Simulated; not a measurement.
Cu2Se: all-electron results

```
Cu Se
1.0
     0.00000    2.92000    2.92000
     2.92000    0.00000    2.92000
     2.92000    2.92000    0.00000
Cu Se
2 1
Direct
  0.75000 0.75000 0.75000
  0.50000 0.50000 0.50000
  0.00000 0.00000 0.00000
```

Atoms are numbered in the order listed.

Conventional cell: a = 5.840 Å, b = 5.840 Å, c = 5.840 Å, α = 90.00°, β = 90.00°, γ = 90.00°. Around Cu (atom 1) lie 4 Cu at 2.53 Å and 4 Se at 2.53 Å. Cu (atom 2) is surrounded by 4 Cu at 2.53 Å. Se (atom 3) is surrounded by 4 Cu at 2.53 Å.

The geometry is COD entry 9008064, unchecked; take it as a test cell. It is an old determination, and later ones may differ.

All numbers are computed: DFT, LDA, all-electron LAPW, scalar-relativistic; DFT, LDA, PAW with the program's default frozen-core files, scalar-relativistic.

For LAPW: a Γ-centred 12×12×12 k mesh, Fermi–Dirac smearing of 0.05 eV, basis error target 0.5 meV/atom, no spin polarisation. PAW takes a cutoff of 420 eV at this cell (files made with PBE, cores remade for this functional). The runs share mesh, smearing and spin set-up. Values come from LAPW unless marked.

```
Band gap                                                                                                               : none at this level of theory (metallic, semimetallic, or a small gap that the functional closes)
Löwdin charges (with 0.27 e of the cell spilling out of the atomic basis, so their sizes and signs hang on that basis) : Cu1 0.49, Cu2 0.40, Se3 -0.61 e
Density of states at the Fermi level (0.2 eV bin)                                                                      : 0.13 states/eV per cell
Volume per atom                                                                                                        : 112.0 bohr³
```

Predict this quantity. Bader charges (from the PAW run).

Cu1 +0.19, Cu2 +0.26, Se3 -0.45 e.

Pressure at this cell: what does the calculation give?

-10.07 GPa.

Timing: of two timed runs behind this (inputs of 3 atoms), the shorter needed 41 s of wall time and the longer 2.2 min, on one thread of Arm Neoverse V2. Launch command: `dft run input.yaml --threads 1 --pin off --max-ram 4096MiB --backend cpu --events-out ev --progress --plain --runs-dir out`. The hosts were shared, and the program was a development build.
